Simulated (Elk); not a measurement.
**Core levels of ScBi**

```xyz
2
Lattice="0.0000 3.0121 3.0121 3.0121 0.0000 3.0121 3.0121 3.0121 0.0000" Properties=species:S:1:pos:R:3 pbc="T T T"
Sc    3.0121    3.0121    3.0121
Bi    0.0000    0.0000    0.0000
```

Atoms are numbered in the order listed.

The conventional cell has a = 6.024 Å, b = 6.024 Å, c = 6.024 Å, α = 90.00°, β = 90.00°, γ = 90.00°. Around Sc (atom 1) lie 6 Bi at 3.01 Å. Bi (atom 2) is surrounded by 6 Sc at 3.01 Å.

The cell is the one relaxed in the Materials Project (mp-570632), not relaxed further here; entries there can be hypothetical.

All numbers below come from Elk 11.2.3 with local patches, DFT, PBE, all-electron APW+lo, Dirac cores, scalar-relativistic bands.

The runs use a Γ-centred 10×10×10 k mesh, Fermi–Dirac smearing of 0.0272 eV, R·Kmax = 8 on the mean sphere radius, lmax = 10, no spin polarisation; no run of a second program bears this one out, and levels, gaps and moments can depend on Elk's basis and start.

Levels are Kohn–Sham eigenvalues in eV below the Fermi level. Cores are solved by the Dirac equation on point nuclei, without Breit or QED terms; the bands are scalar-relativistic. These are initial-state values: measured binding energies are usually larger (except deep s levels of the heaviest atoms), while splittings and shifts carry over better.

Sc1 (sphere radius 2.40 bohr, 19.06 e inside): 1s 4392.0, 2s 469.56, 2p1/2 386.59, 2p3/2 381.95
Bi2 (sphere radius 2.80 bohr, 81.54 e inside): 1s 90518.1, 2s 16244.7, 2p1/2 15604.9, 2p3/2 13284.6, 3s 3917.0, 3p1/2 3628.5, 3p3/2 3109.0, 3d3/2 2637.4, 3d5/2 2527.3, 4s 895.25, 4p1/2 769.88, 4p3/2 641.85, 4d3/2 438.29, 4d5/2 414.40, 4f5/2 150.27, 4f7/2 144.78, 5s 152.43, 5p1/2 109.01, 5p3/2 84.36

(1) What are the spin–orbit splittings of the core shells of Sc1?

Answers

(1) 2p 4.6 eV.

Cost: the Elk run behind this (2 atoms in its input) needed 1.8 min (wall time) on one thread (processor not recorded). Command: `OMP_NUM_THREADS=1 elk`.
